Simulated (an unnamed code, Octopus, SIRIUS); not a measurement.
# SiS2: 3 runs at one level of theory

```
S Si
1.0
    -2.77961    2.77961    4.33698
     2.77961   -2.77961    4.33698
     2.77961    2.77961   -4.33698
S Si
4 2
Cartesian
  1.3898 1.5732 3.2527
  1.5732 -1.3898 5.4212
  1.2064 4.1694 1.0842
  1.3898 1.2064 -1.0842
  0.0000 0.0000 0.0000
  0.0000 2.7796 2.1685
```

The cell comes from a database or a generator and needn't be the stable form of this composition.

Alike in all runs: task single point; functional PBEsol; k mesh 7 × 7 × 7; occupations fermi-dirac, width 0.05 eV; no spin polarisation; no spin-orbit coupling.

```csv
program and potentials,plane-wave cutoff (eV),notes,largest force (eV/Å)
"SIRIUS, all-electron FP-LAPW, apw+lo standard",-,-,0.181
"unnamed code, all-electron LAPW, scalar-relativistic",-,-,0.180
"Octopus, pseudodojo_pbesol (PseudoDojo 0.4, PBEsol)",-,-,0.172
```

Force on atom 1 (S), eV/Å:

```json
{"program and potentials": "SIRIUS, all-electron FP-LAPW, apw+lo standard", "x": "0.000", "y": "-0.181", "z": "0.000"}
{"program and potentials": "unnamed code, all-electron LAPW, scalar-relativistic", "x": "0.000", "y": "-0.180", "z": "0.000"}
{"program and potentials": "Octopus, pseudodojo_pbesol (PseudoDojo 0.4, PBEsol)", "x": "0.000", "y": "-0.172", "z": "0.000"}
```

Differences between rows come from potentials, basis sets and numerical settings, since the functional is the same but for its coding. Runs on potential files found faulty are left out.

All three runs give the sulfur atom the same residual force, directed along y, with the two all-electron values at -0.181 and -0.180 eV/Å and the pseudopotential value slightly smaller at -0.172 eV/Å. The vanishing x and z components follow from symmetry: sulfur lies on a twofold axis along y, so its position on that axis is its only internal freedom, while silicon is fixed by its site. The force points away from the two silicon atoms that sulfur bridges, so at fixed cell, relaxation would initially lengthen the Si–S bonds and narrow the Si–S–Si angle. This probably reflects a balance between bond stretching and the preference of divalent sulfur, which bonds largely through its 3p orbitals, for a more acute bridge than oxygen adopts in silica. The agreement supports an internal coordinate slightly off its PBEsol equilibrium, rather than an artefact of one potential or basis. The forces don't settle whether this corner-sharing framework is favoured over the edge-sharing chains of ordinary SiS2.

Wall-clock times with 6 atoms in the input: PBEsol single point in the unnamed code, 13 s on 4 threads of Intel Xeon 6975P-C (Granite Rapids). Time covers all that its run computed. The hosts were shared, and the unnamed code was a development build.
